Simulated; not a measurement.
Computed with DFT PBE, scalar-relativistic, plane waves, PAW. All cells share a 420 eV cutoff and Γ-centred k meshes spaced at most about 0.3 Å⁻¹ (about 0.25 or finer for metals, 2π included). No spin polarisation.

All energies are static (0 K, no zero-point motion).

Two relaxed structures of Hf2S:

A.

```xyz
3
Lattice="1.6706 0.9645 6.0282 -1.6706 0.9645 6.0282 0.0000 -1.9291 6.0282" Properties=species:S:1:pos:R:3 pbc="T T T"
Hf    0.0000    0.0000    4.2342
Hf    0.0000    0.0000    7.8333
S     0.0000    0.0000   18.0738
```

B.

```xyz
6
Lattice="-3.0774 3.0774 2.8682 3.0774 -3.0774 2.8682 3.0774 3.0774 -2.8682" Properties=species:S:1:pos:R:3 pbc="T T T"
Hf    4.0870    1.0096    0.0000
Hf    2.0678    1.0096    2.8682
Hf    1.0096    2.0678    0.0000
Hf   -1.0096    2.0678    2.8682
S     0.0000    0.0000    4.3023
S     0.0000    0.0000    1.4341
```

Problem. Which would you expect to be lower, and how large is the difference?

Solution. A is lower, by 108 meV/atom. A has the anti-3R molybdenite type, space group R3m (No. 160), 19.4 Å³/atom and no gap on its mesh; B has space group I4/mcm (No. 140), 18.1 Å³/atom and no gap. Counting S atoms around Hf (those within 1.25 times the shortest such distance or 1.15 times the sum of covalent radii), A has Hf 3 and B has Hf 4. The lower one is the more open, so pressure narrows the difference. In A, Hf on its first site is surrounded by 3 S at 2.63 Å, 3 Hf at 3.10 Å, 6 Hf at 3.34 Å and 1 Hf at 3.60 Å; around Hf on its second site lie 3 S at 2.65 Å, 3 Hf at 3.10 Å, 6 Hf at 3.34 Å and 1 Hf at 3.60 Å; S is surrounded by 6 Hf at 2.63–2.65 Å and 6 S at 3.34 Å. In B, Hf has 4 S at 2.71 Å, 1 Hf at 2.86 Å, 6 Hf at 3.24–3.25 Å and 4 Hf at 3.51 Å; S is surrounded by 8 Hf at 2.71 Å and 2 S at 2.87 Å. Both come from invented guesses. The lowest form computed isn't among them: it has space group P6_3/mmc (No. 194), 19.6 Å³/atom, is reached from a Materials Project cell and lies 49 meV/atom below the best shown.

Spin–orbit coupling, which can matter for Hf, is left out. Cells relaxed within their symmetry can be saddle points. Some candidate types were left out of the draw beforehand, so a known form may be missing.
